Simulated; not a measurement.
**Strain and the gap of MgSe (Fm-3m)**

A 2-atom cell of MgSe started from a crystallographic database, relaxed with r2SCAN in a plane-wave code. The symmetry is Fm-3m (No. 225, cubic); a = 5.473 Å in the conventional setting, 20.49 Å³ an atom. Around Mg lie 6 Se at 2.74 Å; around Se lie 6 Mg at 2.74 Å.

The axes x, y and z are those of this cell:
```xyz
2
Lattice="0.0000 2.7363 2.7363 2.7363 0.0000 2.7363 2.7363 2.7363 0.0000" Properties=species:S:1:pos:R:3 pbc="T T T"
Mg    0.0000    0.0000    0.0000
Se    2.7363    2.7363    2.7363
```

Unstrained: The PBE gap is indirect, 1.805 eV (Γ to X), below the direct gap of 2.529 eV at Γ. With r2SCAN the valence top lies at Γ and the conduction bottom at X, 2.477 eV higher; the smallest vertical gap, at Γ, is 3.438 eV. With HSE06 the valence top lies at Γ and the conduction bottom at X, 2.656 eV higher; the smallest vertical gap, at Γ, is 3.525 eV. Meshes: PBE 8×8×8, r2SCAN 8×8×8, HSE06 6×6×6. Strains are changes of length per length. After each strain the atoms were relaxed again with r2SCAN within the symmetry that the strain leaves, so tilts or polar shifts that break it weren't tested; points keep the names that they have in the unstrained zone. Spin-unpolarised throughout; all numbers are computed.

Changes of the least gap in eV (an overlap counts as a negative gap):

| strain | volume change (%) | space group | PBE | r2SCAN | HSE06 | G0W0@PBE (mesh) | energy rise, r2SCAN (meV/atom) |
| --- | --- | --- | --- | --- | --- | --- | --- |
| uniaxial +4.86 % along x | +4.9 | I4/mmm | -0.266 | -0.274 | -0.297 | -0.32 | 15.6 |
| epitaxial -5.75 % in the xy plane, free normal strain +3.79 % | -7.8 | I4/mmm | -0.187 | -0.186 | -0.202 | -0.17 | 75.0 |
| uniaxial +5.75 % along z | +5.7 | I4/mmm | -0.304 | -0.313 | -0.339 | -0.36 | 21.1 |
| isotropic -5.64 % on every length | -16.0 | Fm-3m | +0.282 | +0.292 | +0.326 | +0.37 | 144.6 |

Unstrained, G0W0@PBE with 170 empty bands, a screening cutoff of 150 eV and a 4×4×4 mesh gives 2.92 eV on its mesh; the band count follows the volume. G0W0 values are finite-basis, finite-mesh values.

Uniaxial +4.86 % along x, other directions held. HSE06: the gap goes from 2.656 to 2.359 eV (-0.297 eV); with r2SCAN the top three valence levels at Γ, degenerate before, become 1+2 from the top over 212 meV. Stress change with r2SCAN, compression positive: xx -4.54, yy -1.62, zz -1.62 GPa.

Epitaxial -5.75 % in the xy plane, free normal strain +3.79 %. HSE06: the gap goes from 2.656 to 2.454 eV (-0.202 eV); with r2SCAN the top three valence levels at Γ, degenerate before, become 1+2 from the top over 359 meV. Stress change with r2SCAN, compression positive: xx +11.74, yy +11.74, zz +0.04 GPa.

Uniaxial +5.75 % along z, other directions held. HSE06: the gap goes from 2.656 to 2.317 eV (-0.339 eV); with r2SCAN the top three valence levels at Γ, degenerate before, become 1+2 from the top over 243 meV. Stress change with r2SCAN, compression positive: xx -1.88, yy -1.88, zz -5.10 GPa.

Isotropic -5.64 % on every length. HSE06: the gap goes from 2.656 to 2.982 eV (+0.326 eV). Stress change with r2SCAN, compression positive: xx +16.43, yy +16.43, zz +16.43 GPa. For HSE06, dE_g/d ln V = -1.9 eV over this step.

The runs are scalar-relativistic, without spin-orbit coupling.

The meshes of the hybrids are coarse, so their gaps aren't converged to the digits shown.

The splittings at Γ are without spin-orbit coupling, which regroups them where it is of like size or larger.

Time and hardware: 20 timed runs behind this (inputs of 2 atoms) took 1.1 to 58 s of wall time each (median 7.2 s), on 4 threads of Arm Neoverse N1. For example: PBE single point (5 runs), 1.1 to 1.8 s each; r2SCAN single point (5 runs), 2.3 to 3.9 s each; HSE06 single point (5 runs), 37 to 58 s each. Launch command: `dft run input.yaml --threads 4 --pin off --max-ram 4608MiB --backend cpu --events-out ev --progress --plain --runs-dir out`. This isn't a like-for-like benchmark. The hosts were shared, and the program was a development build.
